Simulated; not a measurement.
Relaxation of GaSb

All numbers below come from an electronic-structure code, DFT PBE, scalar-relativistic, plane waves, PAW. Settings: 420 eV cutoff, 12×12×8 k-mesh, Gaussian smearing of 0.10 eV, no spin polarisation.

What was changed: strain along c alone, the other axes held, atoms relaxed: -2.0 %.

Command:

```bash
dft run input.yaml --threads 1 --pin off --max-ram 2560MiB --backend cpu --events-out ev --progress --plain --runs-dir out
```

Input:

```yaml
crystal:
  lattice:
    - [4.3798021256, 0.0, 0.0]
    - [-2.1899010628, 3.7930199043, 0.0]
    - [0.0, 0.0, 7.0718798485]
  atoms:
    - { symbol: Ga, position: [0.6666666667, 0.3333333333, 0.4996891887] }
    - { symbol: Ga, position: [0.3333333333, 0.6666666667, -0.0003108113] }
    - { symbol: Sb, position: [0.6666666667, 0.3333333333, 0.8752108113] }
    - { symbol: Sb, position: [0.3333333333, 0.6666666667, 0.3752108113] }
basis:
  ecutwfc: 420
kpoints:
  mp_grid: { grid: [12, 12, 8] }
hamiltonian:
  xc: pbe
scf:
  occupations: { method: gaussian, width: 0.1 }
output:
  forces: true
  stress: true
  eigenvalues: true
relax:
  adjacent_minimum: "off"
  f_tol: 0.008
  max_steps: 40
```

F is the free energy.

Steps:

```json
{"step": "1", "F − F(1) (eV)": "0.0000", "largest force component (eV/Å)": "0.084"}
{"step": "2", "F − F(1) (eV)": "-0.0003", "largest force component (eV/Å)": "0.067"}
{"step": "3", "F − F(1) (eV)": "-0.0009", "largest force component (eV/Å)": "0.001"}
{"step": "4", "F − F(1) (eV)": "-0.0009", "largest force component (eV/Å)": "0.001"}
```

Relaxed structure:

```xyz
4
Lattice="4.3798 0.0000 0.0000 -2.1899 3.7930 0.0000 0.0000 0.0000 7.0719" Properties=species:S:1:pos:R:3 pbc="T T T"
Ga    2.1899    1.2643    3.5284
Ga    0.0000    2.5287   -0.0075
Sb    2.1899    1.2643    6.1947
Sb    0.0000    2.5287    2.6588
```

The structure is hexagonal, space group P6_3mc (No. 186). Conventional cell: a = 4.380 Å, b = 4.380 Å, c = 7.072 Å, α = 90.00°, β = 90.00°, γ = 120.00°. Ga (site symmetry 3m) is surrounded by 4 Sb at 2.67 Å. Around Sb (site symmetry 3m) lie 4 Ga at 2.67 Å.

The run converged. The run took 2.3 min on 1 thread of Arm Neoverse V2, with other jobs on the host, peak memory 0.62 GiB.